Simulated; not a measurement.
## Response of YRh to small distortions

```yaml
crystal:
  lattice:
    - [3.40700, 0.00000, 0.00000]
    - [0.00000, 3.40700, 0.00000]
    - [0.00000, 0.00000, 3.40700]
  atoms:
    - { symbol: Y, position: [0.50000, 0.50000, 0.50000] }
    - { symbol: Rh, position: [0.00000, 0.00000, 0.00000] }
```

Atom numbers follow the list: Y1, Rh2.

The cell is COD entry 2310893, as deposited and not checked against the literature; nothing was relaxed.

Theory: DFT, PBE, all-electron PAW with datasets made for the crystal, scalar-relativistic.

The runs use a Γ-centred 11×11×11 k mesh, Fermi–Dirac smearing of 0.05 eV, cutoff 240 eV (chosen by the program for this cell), no spin polarisation.

The unchanged cell is at 2.66 GPa.

In a metal, stresses and small energies carry noise from the k mesh.

x, y and z are the Cartesian axes of the cell as listed; fractional coordinates follow a strain, and an engineering shear is twice the off-diagonal strain component.

(1) One change gave: energy change +4 meV/atom; stress change (xx, yy, zz, yz, xz, xy) 0.12, 0.12, 0.20, 0.00, 0.00, 1.64 GPa, compression positive. Which change was it?
A. xy engineering shear strain of -4 %
B. equal xy, yz and zx engineering shear strains of +1 %
C. atom 2 (Rh) moved by (0.0000, 0.0000, 0.0800) Å

## Answers

(1) A. For equal xy, yz and zx engineering shear strains of +1 %: energy change under 1 meV/atom; stress change (xx, yy, zz, yz, xz, xy) 0.03, 0.03, 0.03, -0.40, -0.40, -0.40 GPa, compression positive. For atom 2 (Rh) moved by (0.0000, 0.0000, 0.0800) Å: energy change +6 meV/atom; stress change (xx, yy, zz, yz, xz, xy) 0.21, 0.21, 0.07, 0.00, 0.00, 0.00 GPa, compression positive; change of the force on Rh2 (0.000, 0.000, -0.294) eV/Å.

Time and hardware: 4 timed runs behind this (inputs of 2 atoms) took 11 to 30 s of wall time each, on one thread of Arm Neoverse V1 or Arm Neoverse V2. Launch command: `dft run input.yaml --threads 1 --pin off --max-ram 2048MiB --backend cpu --events-out ev --progress --plain --runs-dir out`. The hosts were shared, and the program was a development build.
